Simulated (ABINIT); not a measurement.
LaSe: band structure with RPBE

Crystal: LaSe.

```xyz
2
Lattice="0.0000 3.0300 3.0300 3.0300 0.0000 3.0300 3.0300 3.0300 0.0000" Properties=species:S:1:pos:R:3 pbc="T T T"
La    0.0000    0.0000    0.0000
Se    3.0300    3.0300    3.0300
```

```json
{
 "Program": "ABINIT 10.8.3 (patched build)",
 "Task": "band structure",
 "Functional": "RPBE",
 "Potentials or basis": "JTH PAW PBE v2.0",
 "Cutoff": "680 eV",
 "k mesh": "8 × 8 × 8",
 "Occupations": "fermi-dirac, width 0.05 eV",
 "Spin": "no spin polarisation",
 "Fine-grid cutoff": "1278.94 eV",
 "Exchange and correlation inside the PAW spheres": "full angular mesh (pawxcdev 0, this build's default; the released program takes 1)"
}
```

- Pressure: 3.6 GPa
- Band gap on the k mesh: none (metal or under the smearing width)
- Valence electrons inside the program's atomic spheres: La 7.94; Se 4.02

Levels at the corners of the path, in eV from the Fermi level:
```tsv
point	band 5	band 6	band 7	band 8	band 9	band 10	band 11	band 12
Γ	-14.15	-2.97	-2.97	-2.97	0.13	0.13	0.13	1.00
X	-13.98	-3.76	-3.15	-3.15	-1.76	1.51	1.51	1.62
W	-13.54	-4.52	-3.74	-3.74	0.48	0.48	1.56	1.56
K	-13.56	-4.33	-3.84	-3.79	-0.44	1.33	1.42	1.57
Γ	-14.15	-2.97	-2.97	-2.97	0.13	0.13	0.13	1.00
L	-12.83	-5.64	-4.50	-4.50	0.99	1.36	1.36	1.65
U	-13.56	-4.33	-3.84	-3.79	-0.44	1.33	1.42	1.57
W	-13.54	-4.52	-3.74	-3.74	0.48	0.48	1.56	1.56
L	-12.83	-5.64	-4.50	-4.50	0.99	1.36	1.36	1.65
K	-13.56	-4.33	-3.84	-3.79	-0.44	1.33	1.42	1.57
```

It took 2.5 min on 1 thread of Arm Neoverse V1, on a shared host, peak memory 0.2 GiB.

Caveat: the PAW data sets were made with another functional, which shifts forces and pressure a little; spin-orbit coupling is left out, which moves the levels of the heavy elements.
